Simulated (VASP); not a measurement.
EuMg2Bi2:

```
Bi Eu Mg
1.0
     4.77160    0.00000    0.00000
    -2.38580    4.13233    0.00000
     0.00000    0.00000    7.83650
Bi Eu Mg
2 1 2
Direct
  0.33333 0.66667 0.75008
  0.66667 0.33333 0.24992
  0.00000 0.00000 0.00000
  0.33333 0.66667 0.37240
  0.66667 0.33333 0.62760
```

* Program: VASP 6.6.1
* Task: relaxation of cell and atoms
* Functional: PBE
* Potentials or basis: VASP PAW PBE potentials, release 64 (Bi_d, Eu_2, Mg), 4f in core
* Cutoff: 600 eV
* k mesh: 5 × 5 × 3
* Occupations: fermi-dirac, width 0.05 eV
* Spin: collinear spin, ferromagnetic start
* Starting moments: [0.0, 0.0, 7.0, 0.0, 0.0] μB

At the start: pressure 0.6 GPa; volume 30.90 Å³/atom.

**Question.** Where does the relaxation end?

**Answer.** Over 7 steps the energy falls by 4.1 meV/atom and the volume is 31.11 Å³/atom (+0.7 %); space group P-3m1 (No. 164, to 0.05 Å); moment 0.00 μB per cell.

Step by step:
| step | energy change (eV) | largest force (eV/Å) | pressure (GPa) | volume (Å³) |
| --- | --- | --- | --- | --- |
| 1 | 0.0000 | 0.2989 | 0.56 | 154.52 |
| 2 | -0.0107 | 0.1896 | -0.08 | 156.93 |
| 3 | -0.0114 | 0.1438 | -0.37 | 157.97 |
| 4 | -0.0165 | 0.0880 | -0.27 | 157.29 |
| 5 | -0.0203 | 0.0072 | -0.12 | 156.24 |
| 6 | -0.0204 | 0.0178 | -0.08 | 156.01 |
| 7 | -0.0205 | 0.0072 | 0.04 | 155.54 |

Final structure:
```
Bi Eu Mg
1.0
     4.80421    0.00000    0.00000
    -2.40211    4.16057    0.00000
     0.00000    0.00000    7.78135
Bi Eu Mg
2 1 2
Direct
  0.33333 0.66667 0.75754
  0.66667 0.33333 0.24246
  0.00000 0.00000 0.00000
  0.33333 0.66667 0.37281
  0.66667 0.33333 0.62719
```

Run time: the PBE cell relaxation behind this (5 atoms in its input) took 5.4 min on one MPI rank of Intel Xeon 6975P-C (Granite Rapids). Command: `mpirun -np 1 vasp_std > vasp.out`. The host was shared, so the time is rough.
